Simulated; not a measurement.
## InCo3N: convergence with k mesh

Input of the first run (k mesh 2 × 2 × 2); the others differ in this setting and in those tied to it:

Contents of input.yaml:

```yaml
crystal:
  lattice:
    - [3.8271013967, 0.0, 0.0]
    - [0.0, 3.8271013967, 0.0]
    - [0.0, 0.0, 3.8271013967]
  atoms:
    - { symbol: In, position: [0.0, 0.0, 0.0] }
    - { symbol: Co, position: [0.0, 0.5, 0.5], spin: 2.0 }
    - { symbol: Co, position: [0.5, 0.0, 0.5], spin: 2.0 }
    - { symbol: Co, position: [0.5, 0.5, 0.0], spin: 2.0 }
    - { symbol: "N", position: [0.5, 0.5, 0.5] }
hamiltonian:
  xc: pbe
  pseudopotentials: { kind: paw }
magnetization:
  spin_polarized: true
kpoints:
  mp_grid: { grid: [2, 2, 2] }
scf:
  occupations: { method: gaussian, width: 0.1 }
output:
  forces: true
  stress: true
  eigenvalues: true
```

Potentials or basis: built-in PAW.

Command:

```console
$ dft run input.yaml --threads 2 --pin off --max-ram 5632MiB --backend cpu --events-out ev --progress --plain --runs-dir out
```

The cell comes from a database or a generator and needn't be the stable form of this composition.

Hardware: 2 threads of Intel(R) Xeon(R) Processor @ 2.50GHz (Skylake/Cascade Lake) (shared host).

Q: The values tried are 2 × 2 × 2, 3 × 3 × 3, 4 × 4 × 4, 5 × 5 × 5, 6 × 6 × 6, 8 × 8 × 8, 10 × 10 × 10, 11 × 11 × 11, loosest first. From which on does the energy stay within 1 meV/atom of the tightest run that finished?

A: From 6 × 6 × 6 on.

```csv
k mesh,"energy less the tightest run, at zero smearing (meV/atom)",pressure (GPa),absolute moment (μB),SCF cycles,CPU time (s),peak memory (GiB)
2 × 2 × 2,-1.85,5.11,4.01,12,6.4,0.38
3 × 3 × 3,6.45,4.04,3.30,12,6.5,0.38
4 × 4 × 4,-8.73,3.09,3.07,13,12,0.41
5 × 5 × 5,1.56,3.45,3.12,13,11,0.41
6 × 6 × 6,0.11,3.20,3.04,13,19,0.46
8 × 8 × 8,0.86,3.35,3.10,13,31,0.51
10 × 10 × 10,-0.28,3.45,3.15,13,49,0.57
11 × 11 × 11,0.00,3.35,3.11,13,47,0.57
```

Not settled before the last step: the pressure (to 0.1 GPa), the absolute moment (to 0.02 μB). Meshes of other sizes hit other points, so gaps and Fermi surfaces needn't settle smoothly. The tightest run that finished is the yardstick and may itself not be fully converged.

Caveat, for the tightest run too: the pressure holds a Pulay correction of +0.3 GPa for the finite cutoff.
